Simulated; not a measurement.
A plane-wave DFT run (scalar-relativistic PAW potentials unless the input names others): input and command.

```yaml
crystal:
  lattice:
    - [0.0, 2.8480339305, -2.8480339305]
    - [2.8480339305, -2.8480339305, 0.0]
    - [-2.8480339305, -2.8480339305, -2.8480339305]
  atoms:
    - { symbol: Cr, position: [0.6666666667, 0.3333333333, 0.8333333333], spin: 3.0 }
    - { symbol: Cr, position: [0.3333333333, 0.6666666667, 0.6666666667], spin: 3.0 }
    - { symbol: Cr, position: [0.0, 0.0, 0.5], spin: 3.0 }
    - { symbol: Cr, position: [0.6666666667, 0.3333333333, 0.3333333333], spin: 3.0 }
    - { symbol: Cr, position: [0.3333333333, 0.6666666667, 0.1666666667], spin: 3.0 }
    - { symbol: Cr, position: [0.0, 0.0, 0.0], spin: 3.0 }
basis:
  ecutwfc: 420
kpoints:
  mp_grid: { grid: [12, 12, 8] }
hamiltonian:
  xc: pbe
scf:
  occupations: { method: fermi_dirac, width: 0.3 }
  n_extra_bands: 0
  max_iter: 75
output:
  forces: true
  eigenvalues: true
  stress: true
magnetization:
  spin_polarized: true
```

```bash
dft run input.yaml --threads 1 --pin off --max-ram 2560MiB --backend cpu --events-out ev --progress --plain --runs-dir out
```

Question: What will the program do with this input?

Answer: The program refuses it, because of too few bands (scf.n_extra_bands: not typed → 0). Also changed, but not at fault: scf.occupations: {"method": "gaussian", "width": 0.1} → {"method": "fermi_dirac", "width": 0.3}. With the sound run's settings it is accepted.

Abridged log:
```
Error: inconsistent input (scf.n_extra_bands): n_bands = 42 cannot host the net starting moment |Σ_I m_I| = 18.0000 μB: with N_el = 84 the majority spin channel must hold (N_el + |M|)/2 = 51.0000 electrons at no more than one per band — at least 51 bands (42 bands cap the reachable moment at 2·n_bands − N_el = 0.0000 μB); raise scf.n_extra_bands until at least 51 bands are solved (omitted, it auto-derives to 65)
```